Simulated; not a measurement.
## CaNi3 under changes of volume

One of the cells (14.297 Å³/atom); the others are scaled copies at fixed shape and fractional positions:

```
Ni Ca
1.0
     2.48857    1.43678    7.99706
    -2.48857    1.43678    7.99706
     0.00000   -2.87355    7.99706
Ni Ca
9 3
Cartesian
  0.0000 0.0000 11.9956
  0.0000 0.0000 7.9779
  0.0000 0.0000 16.0133
  1.2382 -0.7149 9.9408
  0.0000 1.4297 9.9408
  -1.2382 -0.7149 9.9408
  -1.2382 0.7149 14.0504
  0.0000 -1.4297 14.0504
  1.2382 0.7149 14.0504
  0.0000 0.0000 0.0000
  0.0000 0.0000 3.3661
  0.0000 0.0000 20.6251
```

The cell is a database's computed one.

```yaml
Program: an electronic-structure code
Functional: PBE
Potentials_or_basis: built-in PAW polarizable
Cutoff: "420 eV (not typed: the program's choice for these potentials)"
k_mesh: 6 × 6 × 6
Occupations: fermi-dirac, width 0.05 eV
Spin: collinear spin, ferromagnetic start
Starting_moments: "[1.0, 1.0, 1.0, 1.0, 1.0, 1.0, 1.0, 1.0, 1.0, 0.0, 0.0, 0.0] μB"
```

```csv
volume (Å³/atom),energy over the lowest point (meV/atom),pressure (GPa),moment (μB per cell),largest force (eV/Å)
13.439,38.71,11.3,2.12,0.160
13.725,?,?,?,?
14.011,9.63,5.2,2.29,0.056
14.297,2.64,2.7,2.36,0.030
14.583,0.00,0.4,2.44,0.039
14.869,1.25,-1.7,2.51,0.066
15.155,6.00,-3.5,2.59,0.100
```

Task: What does the run at 13.725 Å³/atom give?

Result: Energy over the lowest point 21.46 meV/atom; pressure 8.1 GPa; moment 2.21 μB per cell; largest force 0.106 eV/Å.

Worked out: A Birch-Murnaghan fit of order 3 (a polynomial in V^(-2/3)) to the other rows has its minimum at 14.63 Å³/atom with B0 = V·E''(V) = 110 GPa and B' = 4.6 at fixed shape and positions, which overstates the stiffness. It gives 21.46 meV/atom at 13.725 Å³/atom, against the run's 21.46, and -dE/dV = 8.1 GPa, against 8.1. A straight line through the other rows of the moment, of slope 0.271 μB per Å³/atom, gives 2.20 μB, against the run's 2.21.

Energies are extrapolated to zero smearing.

Cost: 7 timed runs behind this (PBE single point; inputs of 12 atoms) needed 87 s to 2.1 min of wall time each (median 96 s), on 2 threads of Arm Neoverse V1. Launch command: `dft run input.yaml --threads 2 --pin off --max-ram 5120MiB --backend cpu --events-out ev --progress --plain --runs-dir out`. The hosts were shared, and the program was a development build.
